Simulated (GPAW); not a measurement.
Set up this calculation in GPAW 26.7.0, as an ASE script.

```yaml
Task: single point
Functional: TB-mBJ
Potentials_or_basis: GPAW PAW data sets for LDA (gpaw-data 1.2.1)
Cutoff: 600 eV
Basis: pw
k_mesh: 8 × 8 × 4
Occupations: fermi-dirac, width 0.05 eV
Spin: no spin polarisation
Maxiter: 150
```

The system is SnSeS.

```xyz
3
Lattice="3.7602 0.0000 0.0000 -1.8801 3.2564 0.0000 0.0000 0.0000 6.3640" Properties=species:S:1:pos:R:3 pbc="T T T"
Sn    0.0000    2.1710    0.0487
Se    0.0000    0.0000    4.8221
S     1.8801    1.0855    1.4933
```

The cell comes from a database or a generator and needn't be the stable form of this composition.

One way to write it, as run:

run.py

```python
from ase import Atoms
from ase.dft.bandgap import bandgap
from ase.io import write
from gpaw import GPAW, PW

atoms = Atoms(['Sn', 'Se', 'S'],
              cell=[[3.76020271, 0.0, 0.0],
                    [-1.880101355, 3.2564310702, 0.0],
                    [0.0, 0.0, 6.36402501]],
              scaled_positions=[[0.3333333333, 0.6666666667, 0.00764606],
                                [0.0, 0.0, 0.7577104],
                                [0.6666666667, 0.3333333333, 0.23464454]],
              pbc=True)

calc = GPAW(mode=PW(600),
            xc='TB09',
            kpts={'size': (8, 8, 4), 'gamma': True},
            occupations={'name': 'fermi-dirac', 'width': 0.05},
            nbands=24,
            convergence={'density': 1e-05, 'energy': 1e-05},
            eigensolver='cg',
            maxiter=150,
            txt='gpaw.txt')
atoms.calc = calc
energy = atoms.get_potential_energy()
calc.write('gs.gpw')
write('result.traj', atoms)
print('Fermi level:', round(calc.get_fermi_level(), 4), 'eV')
print(f'Gap: {bandgap(calc)[0]:.4f} eV, direct: {bandgap(calc, direct=True)[0]:.4f} eV')
```

Potentials or basis: GPAW PAW data sets for LDA (gpaw-data 1.2.1), pw.

Run with:

```bash
$ OMP_NUM_THREADS=1 python run.py
```

Results of the run:

| Item | Value |
| --- | --- |
| Band gap on the k mesh | 1.63 eV, indirect (least direct gap 2.07 eV) |

Caveat: a model potential gives levels but no total energy; spin-orbit coupling is left out, which moves the levels of the heavy elements.

It took 2.5 min on 1 thread of Arm Neoverse V1 (shared host), peak memory 0.37 GiB.
